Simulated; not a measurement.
## How much do the gradients of BaH2 with Na replacing Ba depend on the method?

Cell: a supercell of BaH2 (space group Pnma) built from a COD entry, with the ions relaxed around the defect (PBE).

Space group Cm (No. 8); a = 13.5840, b = 8.3360, c = 10.3865 Å, β = 130.84°.

```csv
site,Wyckoff,site symmetry,x,y,z
Na,2a,m,0.0251,0.5000,0.1071
Ba2,2a,m,0.5481,0.5000,0.1074
Ba3,4b,1,0.8057,0.2536,0.6015
Ba5,2a,m,0.4523,0.0000,0.4047
Ba6,2a,m,0.4277,0.5000,0.3867
Ba7,4b,1,0.7084,0.2545,0.8979
H9,2a,m,0.0160,0.0000,0.8021
H10,2a,m,0.9999,0.5000,0.7283
H11,4b,1,0.5432,0.2746,0.3302
H13,2a,m,0.7216,0.0000,0.7050
H14,2a,m,0.6982,0.5000,0.6788
H15,4b,1,0.2492,0.2270,0.2084
H17,2a,m,0.8396,0.5000,0.0816
H18,2a,m,0.3347,0.5000,0.0719
H19,4b,1,0.4887,0.2531,0.5814
H21,2a,m,0.2314,0.5000,0.4007
H22,2a,m,0.7655,0.5000,0.4221
H23,4b,1,0.9248,0.2685,0.9323
```

One atom of each set is listed; the run and its k-mesh use a cell of 24 atoms with edges of 8.89, 10.39, 7.97 Å.

First run. Level of theory: DFT, PBE, plane waves and PAW, scalar-relativistic, collinear spin, 420 eV cutoff, Γ-centred 3×3×3 k-points, Fermi–Dirac smearing 0.01 eV. Start moments as typed (μB): 1 on each Na, none on the rest.

```json
{"site": "Na", "V_zz (10²¹ V/m²)": "0.72", "η": "0.31", "m (μB)": "0.00"}
{"site": "Ba2", "V_zz (10²¹ V/m²)": "5.46", "η": "0.43", "m (μB)": "0.00"}
{"site": "Ba3", "V_zz (10²¹ V/m²)": "3.81", "η": "0.52", "m (μB)": "0.00"}
{"site": "Ba5", "V_zz (10²¹ V/m²)": "6.11", "η": "0.38", "m (μB)": "0.00"}
{"site": "Ba6", "V_zz (10²¹ V/m²)": "-5.26", "η": "0.20", "m (μB)": "0.00"}
{"site": "Ba7", "V_zz (10²¹ V/m²)": "9.41", "η": "0.29", "m (μB)": "0.00"}
{"site": "H10", "V_zz (10²¹ V/m²)": "-0.069", "η": "0.44", "m (μB)": "0.06"}
{"site": "H13", "V_zz (10²¹ V/m²)": "-0.035", "η": "0.62", "m (μB)": "0.00"}
{"site": "H14", "V_zz (10²¹ V/m²)": "-0.037", "η": "0.06", "m (μB)": "0.01"}
{"site": "H15", "V_zz (10²¹ V/m²)": "0.056", "η": "0.90", "m (μB)": "0.03"}
{"site": "H17", "V_zz (10²¹ V/m²)": "-0.12", "η": "0.38", "m (μB)": "0.01"}
{"site": "H18", "V_zz (10²¹ V/m²)": "-0.051", "η": "0.09", "m (μB)": "0.00"}
{"site": "H21", "V_zz (10²¹ V/m²)": "-0.042", "η": "0.17", "m (μB)": "0.01"}
{"site": "H23", "V_zz (10²¹ V/m²)": "0.053", "η": "0.85", "m (μB)": "0.01"}
```

Second run. The same atoms and settings, except that the functional is r2SCAN and the cutoff is 500 eV.

Question: Given the first result, estimate the second.

Answer: 

```json
{"site": "Na", "V_zz": "0.76", "η": "0.34", "change of V_zz": "+0.04", "m (μB)": "0.00"}
{"site": "Ba2", "V_zz": "5.66", "η": "0.37", "change of V_zz": "+0.20", "m (μB)": "0.00"}
{"site": "Ba3", "V_zz": "3.87", "η": "0.58", "change of V_zz": "+0.06", "m (μB)": "0.00"}
{"site": "Ba5", "V_zz": "6.29", "η": "0.41", "change of V_zz": "+0.18", "m (μB)": "0.00"}
{"site": "Ba6", "V_zz": "-5.04", "η": "0.26", "change of V_zz": "+0.22", "m (μB)": "0.00"}
{"site": "Ba7", "V_zz": "9.59", "η": "0.29", "change of V_zz": "+0.18", "m (μB)": "0.00"}
{"site": "H10", "V_zz": "-0.072", "η": "0.47", "change of V_zz": "0.00", "m (μB)": "0.14"}
{"site": "H13", "V_zz": "-0.037", "η": "0.62", "change of V_zz": "0.00", "m (μB)": "0.01"}
{"site": "H14", "V_zz": "-0.039", "η": "0.04", "change of V_zz": "0.00", "m (μB)": "0.01"}
{"site": "H15", "V_zz": "0.059", "η": "0.87", "change of V_zz": "0.00", "m (μB)": "0.07"}
{"site": "H17", "V_zz": "-0.12", "η": "0.38", "change of V_zz": "0.00", "m (μB)": "0.02"}
{"site": "H18", "V_zz": "-0.053", "η": "0.06", "change of V_zz": "0.00", "m (μB)": "0.00"}
{"site": "H21", "V_zz": "-0.043", "η": "0.14", "change of V_zz": "0.00", "m (μB)": "0.03"}
{"site": "H23", "V_zz": "0.054", "η": "0.81", "change of V_zz": "0.00", "m (μB)": "0.01"}
```

The largest change of V_zz is on Ba6, from -5.26 to -5.04. In per cent, |V_zz| changes by -4 to +4 on Ba (all sites that start above 2). The table leaves out 4 of the 18 sites, with |V_zz| up to 0.06; their tensors move by 0.01 at most along any direction. The statements above cover all sites. The absolute magnetisation of the cell goes from 0.4 to 0.7 μB.

The defect repeats with the cell of 24 atoms, so it feels its images: sites between two images don't show the values beside a lone defect, and zeros or small values of η there can come from the images' arrangement. Ba and H carry a gradient in the pure host already, so the values there aren't the defect's effect alone. The relaxation keeps the site symmetry m of the start, so the impurity can move only within its mirror plane; a distortion that would localise the partly filled state isn't explored. The defect cell has no gap above 0.1 eV on its mesh, so the values can hang on the smearing and the k-mesh. Without spin–orbit coupling (the program notes it for Ba) the gradients can shift by some per cent, and by up to a factor of two, as the program warns. The run lost most of its start moments on Na; a state with other moments may lie lower.
For the second run: The program didn't check the stability of this electronic state in full, so a lower one may lie near.

Of two timed runs behind this (inputs of 24 atoms), the shorter took 6.6 min of wall time and the longer 7.5 min, on one thread of Intel Xeon Platinum 8488C (Sapphire Rapids). Launch command: `dft run input.yaml --threads 1 --pin off --max-ram 3072MiB --backend cpu --events-out ev --progress --plain --runs-dir out`. The machines were shared, so the times are rough. The program was a development build.
